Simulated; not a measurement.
YbP:

```
CELL_PARAMETERS angstrom
0.00000 2.77575 2.77575
2.77575 0.00000 2.77575
2.77575 2.77575 0.00000
ATOMIC_POSITIONS crystal
Yb 0.50000 0.50000 0.50000
P 0.00000 0.00000 0.00000
```

Base run:

| Item | Value |
| --- | --- |
| Program | unnamed code |
| Functional | r2SCAN |
| Potentials or basis | all-electron LAPW, scalar-relativistic |
| Cutoff | 241 eV (chosen from the basis error) |
| Basis error allowed | 0.001 eV/atom |
| k mesh | 8 × 8 × 8 |
| Occupations | fermi-dirac, width 0.05 eV |
| Spin | collinear spin, ferromagnetic start |
| Starting moments | [1.0, 0.0] μB |

Its results: pressure 2.2 GPa; net moment 0.62 μB per cell.

**Question.** The run is repeated on the same cell with these changes: functional from r2SCAN to LDA. What comes out?

**Answer.** Pressure -3.9 GPa; net moment 0.00 μB per cell.

Caveats: an open f shell can end in a state above the lowest; the starting moments weren't kept (some runs).

Wall times with 2 atoms in the input: LDA band structure, 36 s; r2SCAN band structure, 67 s. They ran on 2 threads of Arm Neoverse V1. Each time covers all that its run computed. The hosts were shared, so the times are rough. The program was a development build.
